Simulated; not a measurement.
**Straining Cd2SeS**

The calculation used an electronic-structure code, DFT PBEsol, scalar-relativistic, plane waves, PAW. Run with 420 eV cutoff, 6×6×4 k-mesh, Gaussian smearing of 0.02 eV, no spin polarisation.

Reference structure (relaxed):

```xyz
4
Lattice="4.2094 0.0000 0.0000 -2.1047 3.6454 0.0000 0.0000 0.0000 6.8738" Properties=species:S:1:pos:R:3 pbc="T T T"
Cd    0.0000    0.0000    3.3597
Cd    0.0000    2.4303    0.0738
Se    0.0000    2.4303    4.3088
S     0.0000    0.0000    0.8363
```

Deformation: biaxial strain in the a-b plane, with the length and tilt of c and the atoms relaxed, all within the symmetry that the strain leaves. Energies are extrapolated to zero smearing. Gaps are Kohn–Sham gaps over the whole zone.

| strain (%) | ΔE (meV/atom) | a (Å) | b (Å) | c (Å) | gap (eV) |
| --- | --- | --- | --- | --- | --- |
| -3.0 | 13.7 | 4.083 | 4.083 | 7.062 | 0.55 |
| -2.0 | 6.1 | 4.125 | 4.125 | 7.000 | 0.60 |
| -1.0 | 1.5 | 4.167 | 4.167 | 6.936 | 0.64 |
| +0.0 | 0.0 | 4.209 | 4.209 | 6.874 | 0.67 |
| +1.0 | 1.4 | 4.252 | 4.252 | 6.810 | 0.69 |
| +2.0 | 5.5 | 4.294 | 4.294 | 6.746 | 0.70 |
| +3.0 | 12.4 | 4.336 | 4.336 | 6.681 | 0.70 |

Question: What stiffness (1/V) d²E/dε² at zero strain does a cubic fit over all points give?

Answer: A cubic fit gives (1/V) d²E/dε² = 176 GPa at zero strain (twice the biaxial modulus).

Question: How does the free axis c answer a small strain?

Answer: Between the innermost points its strain is -0.92 times the applied one.

Question: How fast does the gap move with strain on either side?

Answer: 27 meV per percent on the compressed side and 18 meV per percent on the stretched side; it is direct at -1.0 %, direct at zero and direct at +1.0 %.

Cost: 7 runs of about 4.1 core-minutes in all, on Arm Neoverse V2 (shared hosts).